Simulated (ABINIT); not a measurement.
SiRu:

```xyz
2
Lattice="2.9161 0.0000 0.0000 0.0000 2.9161 0.0000 0.0000 0.0000 2.9161" Properties=species:S:1:pos:R:3 pbc="T T T"
Ru    0.0000    0.0000    0.0000
Si    1.4581    1.4581    1.4581
```

The cell comes from a database or a generator and needn't be the stable form of this composition.

Base run:

```yaml
Program: ABINIT 10.8.3 (patched build)
Functional: PBE
Potentials_or_basis: PseudoDojo NC SR PBE v0.4.1 standard
Cutoff: 1143 eV
k_mesh: 7 × 7 × 7
Occupations: fermi-dirac, width 0.05 eV
Spin: no spin polarisation
```

Its results: band gap on the k mesh none (metal or under the smearing width); pressure 6.9 GPa.

Problem. The run is repeated on the same cell with these changes: potentials or basis from PseudoDojo NC SR PBE v0.4.1 standard to PseudoDojo NC SR PBE v0.5 standard; cutoff from 1143 eV to 1034 eV. What comes out?

Solution. Band gap on the k mesh none (metal or under the smearing width); pressure 6.5 GPa.

Of two timed runs behind this (PBE single point; inputs of 2 atoms), the shorter took 15 s of wall time and the longer 21 s, on one thread of Intel Xeon at 2.7 GHz. Launch command: `abinit run.abi > log 2>&1`. The hosts were shared with other jobs, which can slow a run.
